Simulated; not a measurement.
**In2S3: reading a single point**

```
In S
1.0
     3.26839    1.88701    5.83505
    -3.26839    1.88701    5.83505
     0.00000   -3.77402    5.83505
In S
4 6
Direct
  0.35500 0.35500 0.35500
  0.14500 0.14500 0.14500
  0.64500 0.64500 0.64500
  0.85500 0.85500 0.85500
  0.56000 0.94000 0.25000
  0.25000 0.56000 0.94000
  0.94000 0.25000 0.56000
  0.44000 0.06000 0.75000
  0.75000 0.44000 0.06000
  0.06000 0.75000 0.44000
```

Method: r2SCAN, no spin polarisation; PAW, plane waves to 500 eV, 5×5×5 Γ-centred mesh, cold occupations (width 0.0607 eV), atoms fixed.

(1) Which element gives electrons and which takes them?

(2) Where is the largest force?

(3) What is the formation energy?

(4) Metal or insulator? Give the gap.

(5) Describe some of the short contacts.

(6) What does the stress say?

(7) Which orbitals make up the band edges?

Origin: a database entry at a rescaled volume.

## Answers

(1) Bader charges in e: In +1.47, S -0.98. In the mean In gives up most and S takes most.

(2) The largest is on S8 (and as large on other atoms): 0.68 eV/Å, components (0.68, 0.00, 0.00). It makes 120° with the line to a nearest neighbour, In1 at 2.50 Å.

(3) -0.72 eV an atom against the elements' usual phases (free molecules for gases, crystals otherwise, with no correction for O₂ or N₂), so it is bound against them; other compounds may still compete. Relaxing would lower it.

(4) The gap is 1.23 eV, indirect (the least direct gap found is 1.48 eV). A semilocal functional usually gives too small a gap.

(5) In–S at 2.50 Å: least valence density 0.44 e/Å³ and ELF 0.32 there. These are pseudo-fields; inside the PAW spheres they differ from the all-electron ones.

(6) The pressure is 3.0 GPa (compression positive), so with the atoms held at these fractions the cell would first expand.

(7) Within 0.7 eV of the edges, the states project mainly on S p (95 %) below the gap and on In s (57 %), S s (25 %) and S p (17 %) above it.

The run behind this (10 atoms in its input) took 3.7 min of wall time on one thread (processor not recorded). The program was a development build.
